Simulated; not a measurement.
**From barrier to diffusion: Nb in Zr**

These are results of an electronic-structure code, DFT PBE, scalar-relativistic, plane waves, PAW, not measurements. Settings: 420 eV cutoff, 3×3×3 k-mesh, Gaussian smearing of 0.10 eV, no spin polarisation.

Host crystal, relaxed:

```cif
data_structure
_symmetry_space_group_name_H-M 'P 1'
_symmetry_Int_Tables_number 1
_cell_length_a 3.2345
_cell_length_b 3.2345
_cell_length_c 5.1655
_cell_angle_alpha 90.000
_cell_angle_beta 90.000
_cell_angle_gamma 120.000
_cell_volume 46.80
loop_
_atom_site_label
_atom_site_type_symbol
_atom_site_fract_x
_atom_site_fract_y
_atom_site_fract_z
_atom_site_occupancy
Zr1 Zr 0.33333 0.66667 0.25000 1
Zr2 Zr 0.66667 0.33333 0.75000 1
```

In a supercell of 18 host sites, Nb trades places with a neighbouring Zr vacancy, moving 3.31 Å. Climbing-image nudged elastic band at fixed cell; the order of the saddle wasn't checked, and the small cell leaves errors of about a tenth of an eV.

| image | path (Å) | E − E(0) (eV) |
| --- | --- | --- |
| 0 | 0.00 | 0.000 |
| 1 | 0.57 | 0.364 |
| 2 | 1.14 | 0.803 |
| 3 | 1.70 | 0.864 |
| 4 | 2.27 | 0.803 |
| 5 | 2.84 | 0.364 |
| 6 | 3.41 | 0.000 |

Q: What are the barriers forward and back, and what attempt frequency does the shape suggest?

A: Forward 0.86 eV, back 0.86 eV, the ends being level. For a sinusoidal profile E_b sin²(πx/l), with the Nb atom alone moving, ν = (1/l)√(E_b/2m) = 2.0×10¹² s⁻¹, within an order of magnitude of the customary 10¹³ s⁻¹; a true prefactor needs the vibrations at the minimum and at the saddle.

Q: With ν = 10¹³ s⁻¹, how often does the exchange happen at 300, 600 and 1000 K once atom and vacancy are neighbours, taking the host as solid throughout? Does that give the diffusivity?

A: k = ν exp(−E_b/k_BT):
```csv
T (K),k (1/s),wait (s)
300,0.031,33
600,5.5×10⁵,1.8×10⁻⁶
1000,4.4×10⁸,2.3×10⁻⁹
```

No. The atom can jump only when a vacancy is beside it, so where vacancies are thermal the activation energy of diffusion adds the vacancy's formation energy less any binding to Nb; where doping, quenching or off-stoichiometry fixes their number, it doesn't. And repeated exchanges only swap the two back and forth: Nb gets on when the vacancy moves round it by other jumps, which the correlation factor counts. An error of 0.1 eV in the barrier changes k by a factor of 48 at 300 K and 3.2 at 1000 K.

Cost: 1 run of about 35 core-minutes, on Arm Neoverse V1 (shared hosts).